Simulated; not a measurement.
Does this entry for Si₃N₄ lie near equilibrium?

The cell is a structure deposited in the COD, atoms as given.

```cif
data_Si3N4
_symmetry_space_group_name_H-M 'P31c'
_symmetry_Int_Tables_number 159
_cell_length_a 7.7910
_cell_length_b 7.7910
_cell_length_c 5.6492
_cell_angle_alpha 90.000
_cell_angle_beta 90.000
_cell_angle_gamma 120.000
loop_
_atom_site_label
_atom_site_type_symbol
_atom_site_symmetry_multiplicity
_atom_site_Wyckoff_symbol
_atom_site_fract_x
_atom_site_fract_y
_atom_site_fract_z
Si1 Si 6 c 0.0801 0.5050 0.6799
Si7 Si 6 c 0.2350 0.1496 0.4584
N13 N 2 a 0.0000 0.0000 0.5000
N15 N 2 b 0.3333 0.6667 0.6346
N17 N 6 c 0.6550 0.6117 0.4552
N23 N 6 c 0.3166 0.3084 0.7270
```

One atom of each set is listed.

Level of theory: DFT, PBE, plane waves and PAW, scalar-relativistic, 420 eV cutoff, Γ-centred 4×4×5 k-points, Fermi–Dirac smearing 0.02 eV.

Task: Do the atoms and the cell lie near the calculated equilibrium?

Result: No. The largest force is 7.1 eV/Å, on atom 12 (Si: 4 N at 1.62–1.86 Å), and the pressure is 3.2 GPa. Such values can come from imprecise or misplaced coordinates, missing atoms or a wrong setting of the space group; the run alone doesn't tell which, and gradients calculated on this entry can't be taken for those of the compound at ambient conditions.

The run behind this (28 atoms in its input) needed 71 s of wall time on one thread of Arm Neoverse V1. Command: `dft run input.yaml --threads 1 --pin off --max-ram 2560MiB --backend cpu --events-out ev --progress --plain --runs-dir out`. The host was shared, so the time is rough. The program was a development build.
